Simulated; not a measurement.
# MoPt under changes of volume

One of the cells (15.605 Å³/atom); the others are scaled copies at fixed shape and fractional positions:

```
Pt Mo
1.0
     2.82147    0.00000    0.00000
    -1.41074    2.44347    0.00000
     0.00000    0.00000    4.52709
Pt Mo
1 1
Direct
  0.33333 0.66667 0.50000
  0.66667 0.33333 0.00000
```

The cell comes from a database or a generator and needn't be the stable form of this composition.

| Property | Result |
| --- | --- |
| Program | unnamed code |
| Functional | LDA |
| Potentials or basis | built-in PAW |
| Cutoff | 420 eV (not typed: the program's choice for these potentials) |
| k mesh | 11 × 11 × 6 |
| Occupations | fermi-dirac, width 0.05 eV |
| Spin | no spin polarisation |

```tsv
volume (Å³/atom)	energy over the lowest point (meV/atom)	pressure (GPa)
14.669	0.00	1.2
14.981	4.07	-5.2
15.293	19.77	-10.8
15.605	45.75	-15.7
15.917	80.82	-20.1
16.230	?	?
16.542	174.06	-27.4
```

What does the run at 16.230 Å³/atom give?

Energy over the lowest point 123.91 meV/atom; pressure -24.0 GPa.

Worked out: A Birch-Murnaghan fit of order 3 (a polynomial in V^(-2/3)) to the other rows has its minimum at 14.72 Å³/atom with B0 = V·E''(V) = 313 GPa and B' = 4.9 at fixed shape and positions, which overstates the stiffness. It gives 123.99 meV/atom at 16.230 Å³/atom, against the run's 123.91, and -dE/dV = -24.0 GPa, against -24.0.

Energies are extrapolated to zero smearing.

Caveats: the PAW data sets come from PBE, with cores solved anew for the run's functional, which leaves a small shift of forces and pressure.

Time and hardware: 7 timed runs behind this (LDA single point; inputs of 2 atoms) needed 1.9 to 3 s of wall time each (median 2.4 s), on 2 threads of Intel Xeon at 2.7 GHz. Launch command: `dft run input.yaml --threads 2 --pin off --max-ram 5632MiB --backend cpu --events-out ev --progress --plain --runs-dir out`. The hosts were shared, so the times are rough. The program was a development build.
